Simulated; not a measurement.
# How much do the gradients of CuS depend on the method?

Cell: a Materials Project structure (computed, not necessarily an observed phase), ions relaxed with PBE at fixed cell.

```cif
data_CuS
_symmetry_space_group_name_H-M 'Cmcm'
_symmetry_Int_Tables_number 63
_cell_length_a 3.7541
_cell_length_b 6.5511
_cell_length_c 16.2929
_cell_angle_alpha 90.000
_cell_angle_beta 90.000
_cell_angle_gamma 90.000
loop_
_atom_site_label
_atom_site_type_symbol
_atom_site_symmetry_multiplicity
_atom_site_Wyckoff_symbol
_atom_site_fract_x
_atom_site_fract_y
_atom_site_fract_z
Cu1 Cu 8 f 0.5000 0.8413 0.1083
Cu4 Cu 4 c 0.5000 0.8937 0.7500
S7 S 8 f 0.5000 0.5067 0.0648
S8 S 4 c 0.5000 0.7756 0.2500
```

One atom of each set is listed; the run and its k-mesh use a cell of 12 atoms with edges of 3.78, 3.78, 16.29 Å.

First run. Method: Kohn–Sham DFT, PBE, plane waves and PAW, scalar-relativistic, collinear spin, 420 eV cutoff, Γ-centred 14×14×3 k-points, Fermi–Dirac smearing 0.05 eV. Start moments as typed (μB): 1 on each Cu, none on the rest.

| site | V_zz (10²¹ V/m²) | η |
| --- | --- | --- |
| Cu1 | 0.68 | 0.30 |
| Cu4 | 4.41 | 0.18 |
| S7 | 19.39 | 0.04 |
| S8 | -1.01 | 0.96 |

Second run. The same atoms and settings, except that the functional is LDA.

**Question.** What does the second run give?

**Answer.** 

```csv
site,V_zz,η,change of V_zz
Cu1,0.63,0.24,-0.05
Cu4,4.30,0.19,-0.11
S7,19.03,0.04,-0.36
S8,1.03,1.00,–
```

The largest change of V_zz along a kept axis is on S7, from 19.39 to 19.03. In per cent, |V_zz| changes by -3 on Cu, -2 on S (all sites that start above 2). On S8 the largest principal value lies along another axis in the second run, so the two V_zz can't be compared directly.

The run finds no gap above 0.1 eV (a metal, or nearly one), so the gradients can move by 10 % or more with the k-mesh. The start moments die out, and the run ends without spin.
For the second run: At this cell the LDA pressure is -6 GPa, so with LDA the cell would shrink if it were relaxed.

Of two timed runs behind this (inputs of 12 atoms), the shorter needed 58 s of wall time and the longer 4 min, on 4 threads of Intel Xeon 6975P-C (Granite Rapids). Launch command: `dft run input.yaml --threads 4 --pin off --max-ram 8192MiB --backend cpu --events-out ev --progress --plain --runs-dir out`. The hosts were shared with other jobs. The program was a development build.
